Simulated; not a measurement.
The calculation used DFT PBE, scalar-relativistic, plane waves, PAW. All cells share a 420 eV cutoff and Γ-centred k meshes spaced at most 0.3 Å⁻¹ (0.19 for metals, 2π included).

Temperature and zero-point effects are left out. Larger cells and other orderings weren't all tried, so the list isn't exhaustive. The k mesh leaves about 4 meV/atom of noise in metals. No run is spin-polarised.

7 distinct structures were compared, and only named types are asked about.

Q: Which is lower for Mo₂C, the beta-cristobalite or the cadmium chloride structure, and by how much?

A: The cadmium chloride structure, by 2580 meV/atom. It takes 12.5 Å³/atom against 29.7.

Q: Which is lower for Mo₂C, the beta-cristobalite or the cadmium iodide structure, and by how much?

A: The cadmium iodide structure, by 2580 meV/atom. It takes 12.6 Å³/atom against 29.7.

Q: Which is lower for Mo₂C, the anatase or the beta-cristobalite structure, and by how much?

A: The anatase structure, by 2577 meV/atom. It takes 12.4 Å³/atom against 29.7.

Time and hardware: 10 of the runs behind this (PBE cell relaxation) took 2.9 s to 5.1 min of wall time each (median 73 s), on 1 to 4 threads of Arm Neoverse V1 or Arm Neoverse V2 (where recorded). Some hosts were shared, so the times are rough. The program was a development build.
